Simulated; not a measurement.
## What moves the field gradients of Cs₂H₄Pt?

Cell of run 1: a computed structure from the Materials Project (it need not be an observed phase).

```cif
data_Cs2H4Pt
_symmetry_space_group_name_H-M 'P4_2/mnm'
_symmetry_Int_Tables_number 136
_cell_length_a 6.1908
_cell_length_b 6.1908
_cell_length_c 8.8520
_cell_angle_alpha 90.000
_cell_angle_beta 90.000
_cell_angle_gamma 90.000
loop_
_atom_site_label
_atom_site_type_symbol
_atom_site_symmetry_multiplicity
_atom_site_Wyckoff_symbol
_atom_site_fract_x
_atom_site_fract_y
_atom_site_fract_z
Cs Cs 4 d 0.0000 0.5000 0.2500
H5 H 4 e 0.5000 0.5000 0.3135
H9 H 4 f 0.3114 0.6886 0.5000
Pt Pt 2 a 0.5000 0.5000 0.5000
```

One atom of each set is listed.

All runs are DFT with the program (plane waves and PAW, scalar-relativistic unless spin–orbit coupling is named, Γ-centred meshes, Fermi–Dirac smearing where given) in this cell.

Run 1: PBE, atoms as given; 420 eV, 5×5×4 k-points, smearing 0.05 eV.
Run 2: r2SCAN, atoms as given; 500 eV, 5×5×4 k-points, smearing 0.05 eV.
Run 3: PBE, gradients read without the response of the cores, atoms as given; 420 eV, 5×5×4 k-points, smearing 0.05 eV.

```tsv
run	Cs V_zz (η)	H5 V_zz (η)	H9 V_zz (η)	Pt V_zz (η)
1	3.07 (0.00)	1.23 (0.03)	1.23 (0.04)	66.9 (0.03)
2	?	?	?	?
3	2.98 (0.00)	1.23 (0.03)	1.23 (0.03)	74.0 (0.02)
```

V_zz in 10²¹ V/m².

(1) Estimate the row of run 2.

## Answers

(1) Cs: 3.20 (0.00); H5: 1.23 (0.03); H9: 1.22 (0.04); Pt: 74.0 (0.02). It lies nearest to run 3, from whose tensors on these sites it differs by 0.22 at most (largest principal value of the difference, on Cs). Taken one at a time, the response of the cores moves the tensors on these sites by up to 7.14 (largest principal value of the change, on Pt), the functional (r2SCAN with its higher cutoff) by 7.13 (Pt).

Leaving out spin–orbit coupling shifts gradients on Pt by a few per cent, and by more where contributions nearly cancel. With these PAW files V_zz is typically within 2 to 3 % of all-electron values, but misses above 10 % occur on Pt.

Run times: 3 timed runs behind this (inputs of 14 atoms) needed 14 to 31 s of wall time each, on one thread of Intel Xeon 6975P-C (Granite Rapids). Launch command: `dft run input.yaml --threads 1 --pin off --max-ram 2560MiB --backend cpu --events-out ev --progress --plain --runs-dir out`. The hosts were shared, and the program was a development build.
